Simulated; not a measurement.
# Y2Mg: energy from the work of forces and stress

```yaml
crystal:
  lattice:
    - [5.60784, 0.00000, 0.00000]
    - [0.00000, 1.75622, 9.12869]
    - [0.00000, -1.75622, 9.12869]
  atoms:
    - { symbol: Y, position: [0.50000, 0.99667, 0.99667] }
    - { symbol: Y, position: [0.50000, 0.66914, 0.66914] }
    - { symbol: Y, position: [0.50000, 0.33554, 0.33554] }
    - { symbol: Y, position: [0.00000, 0.55247, 0.55247] }
    - { symbol: Mg, position: [0.00000, 0.88885, 0.88885] }
    - { symbol: Mg, position: [0.00000, 0.22400, 0.22400] }
```

These are results of an electronic-structure code, DFT PBEsol, scalar-relativistic, plane waves, PAW, not measurements.

Cutoff 420 eV; k points 6×10×10 on the computed 6-atom cell (Γ-centred); Gaussian smearing, width 0.10 eV; no spin polarisation.

At the start the stress (GPa, compression positive, xx yy zz yz xz xy) is -1.68 -1.98 -1.61 0.00 0.00 0.00 and the forces (eV/Å) are Y1 (0.00, 0.00, 0.05); Y2 (0.00, 0.00, -0.02); Y3 (0.00, 0.00, -0.02); Y4 (0.00, 0.00, -0.05); Mg5 (0.00, 0.00, 0.04); Mg6 (0.00, 0.00, -0.01). Each variant moves atoms by u and then strains the cell by ε, so an atom ends at (r + u)(1 + ε); shears are tensor components, each standing twice in ε. The starting volume is 179.81 Å³.

Variant 1: strain (xx yy zz yz xz xy, %) -3.06 -3.46 -0.26 0.00 0.00 0.00, moves (Å) Y1 (0.000, 0.000, -0.027); Y2 (0.000, 0.000, -0.012); Y3 (0.000, 0.000, 0.036); Y4 (0.000, 0.000, 0.027); Mg5 (0.000, 0.000, -0.045); Mg6 (0.000, 0.000, 0.022). There the stress is 1.51 0.96 0.07 0.00 0.00 0.00 GPa and the forces (eV/Å) are Y1 (0.00, 0.00, 0.13); Y2 (0.00, 0.00, 0.01); Y3 (0.00, 0.00, -0.26); Y4 (0.00, 0.00, -0.10); Mg5 (0.00, 0.00, 0.18); Mg6 (0.00, 0.00, 0.05).

Variant 2: strain (xx yy zz yz xz xy, %) 6.08 2.94 5.80 0.00 0.00 0.00, moves (Å) Y1 (0.000, 0.000, -0.057); Y2 (0.000, 0.000, 0.028); Y3 (0.000, 0.000, 0.004); Y4 (0.000, 0.000, 0.008); Mg5 (0.000, 0.000, 0.032); Mg6 (0.000, 0.000, -0.015). There the stress is -6.07 -5.07 -5.24 0.00 0.00 0.00 GPa and the forces (eV/Å) are Y1 (0.00, 0.00, 0.24); Y2 (0.00, 0.00, -0.15); Y3 (0.00, 0.00, -0.13); Y4 (0.00, 0.00, -0.10); Mg5 (0.00, 0.00, 0.17); Mg6 (0.00, 0.00, -0.04).

Variant 3: strain (xx yy zz yz xz xy, %) 7.21 4.38 -0.20 0.00 -1.20 0.00, moves (Å) Y1 (-0.126, 0.000, -0.200); Y2 (0.039, 0.000, 0.131); Y3 (0.028, 0.000, 0.175); Y4 (0.061, 0.000, -0.031); Mg5 (-0.051, 0.000, -0.129); Mg6 (0.050, 0.000, 0.054). There the stress is -6.08 -4.21 -3.92 0.00 -0.20 0.00 GPa and the forces (eV/Å) are Y1 (0.29, 0.00, 1.14); Y2 (0.02, 0.00, -0.15); Y3 (-0.09, 0.00, -0.81); Y4 (-0.29, 0.00, -0.22); Mg5 (0.09, 0.00, 0.18); Mg6 (-0.02, 0.00, -0.15).

Variant 4: strain (xx yy zz yz xz xy, %) -5.83 2.53 3.81 0.00 0.00 0.00, moves (Å) Y1 (0.000, 0.000, 0.008); Y2 (0.000, 0.000, -0.070); Y3 (0.000, 0.000, -0.065); Y4 (0.000, 0.000, 0.007); Mg5 (0.000, 0.000, -0.086); Mg6 (0.000, 0.000, 0.208). There the stress is 1.94 -3.69 -2.53 0.00 0.00 0.00 GPa and the forces (eV/Å) are Y1 (0.00, 0.00, -0.20); Y2 (0.00, 0.00, 0.23); Y3 (0.00, 0.00, 0.31); Y4 (0.00, 0.00, -0.11); Mg5 (0.00, 0.00, 0.30); Mg6 (0.00, 0.00, -0.53).

Estimate each change of free energy from forces and stresses by the trapezoid rule along the path (r + tu)(1 + tε), t from 0 to 1, and compare with the computed change.

The derivative of the energy along the path is −F·u(1 + tε) for the atoms and −V σ(1 + tε)⁻¹ : ε for the cell, with F, σ and V taken at t (σ positive in compression; 1 eV/Å³ = 160.2 GPa). Averaging t = 0 and t = 1 gives, in meV per atom:
```json
{"variant": "1", "work on atoms": "2.3", "work on cell": "-4.4", "sum": "-2.1", "computed": "-3.0"}
{"variant": "2", "work on atoms": "1.4", "work on cell": "108.0", "sum": "109.4", "computed": "113.6"}
{"variant": "3", "work on atoms": "41.5", "work on cell": "78.8", "sum": "120.3", "computed": "124.7"}
{"variant": "4", "work on atoms": "15.2", "work on cell": "29.7", "sum": "44.9", "computed": "43.3"}
```

The rule is exact for a quadratic energy surface and overshoots a term ct³ by c/2, so the difference between the last two columns measures the net anharmonic part along the path (terms of opposite sign can cancel, and the finite basis adds a little): 4 to 29 % here.

Timing: 5 timed runs behind this (PBEsol single point; inputs of 6 atoms) took 58 to 82 s of wall time each (median 66 s), on one thread (processor not recorded). The program was a development build.
